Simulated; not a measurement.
## Two states of BaMnO$_{3}$

```xyz
20
Lattice="2.8504 4.9370 0.0000 -2.8504 4.9370 4.8117 5.7008 0.0000 4.8117" Properties=species:S:1:pos:R:3 pbc="T T T"
Ba   -0.0003    3.2915    3.6088
Ba    5.7005    3.2915    3.6088
Ba   -0.0003    6.5825    6.0147
Ba    5.7005    6.5825    6.0147
O     0.0000    1.5601    1.2029
O     2.8504    6.4971    6.0147
O     4.3497    0.7801    3.6088
O     1.4993    5.7171    3.6088
O     1.4993    4.1570    6.0147
O     1.4993    4.1570    1.2029
O     2.8504    3.3769    3.6088
O     5.7008    8.3140    8.4205
O     4.2015    4.1570    6.0147
O     1.3511    9.0940    6.0147
O     4.2015    5.7171    8.4205
O     4.2015    5.7171    3.6088
Mn    0.0000    0.0000    0.0000
Mn    2.8504    4.9370    4.8117
Mn    2.8504    4.9370    7.2176
Mn    2.8504    4.9370    2.4059
```

Level: PBE, with U_eff = 5.26 eV on Mn d (all-electron-ortho-atomic projectors); 420 eV; 4×3×3 (shifted by 0.5, 0.5, 0.5 steps) mesh; fermi-dirac occupations (width 0.1 eV); the program, fixed geometry.

State A: Mn17 up, Mn18 up, Mn19 up, Mn20 down (collinear spin). State B: Mn17 down, Mn18 down, Mn19 up, Mn20 up (collinear spin).

Problem. Which state is lower, and how do they differ?

Solution. State B is lower by 8.1 meV an atom at zero smearing.

```
state  free energy (meV/atom)  largest moment in a small sphere (μB)  net moment (μB/cell)  gap on mesh (eV)  pressure (GPa)  largest force (eV/Å)
    A                     8.1                                   2.97                  6.00              1.69             1.2                  1.32
    B                     0.0                                   2.90                  0.00              1.82             0.7                  1.30
```

Origin: a database entry at a rescaled volume. Caveats: an odd or shifted mesh can miss the band edges, so this level's true gap may be smaller.

Timing: of two timed runs behind this (inputs of 20 atoms), the shorter needed 2.8 min of wall time and the longer 3.1 min, on 4 threads (processor not recorded). The program was a development build.
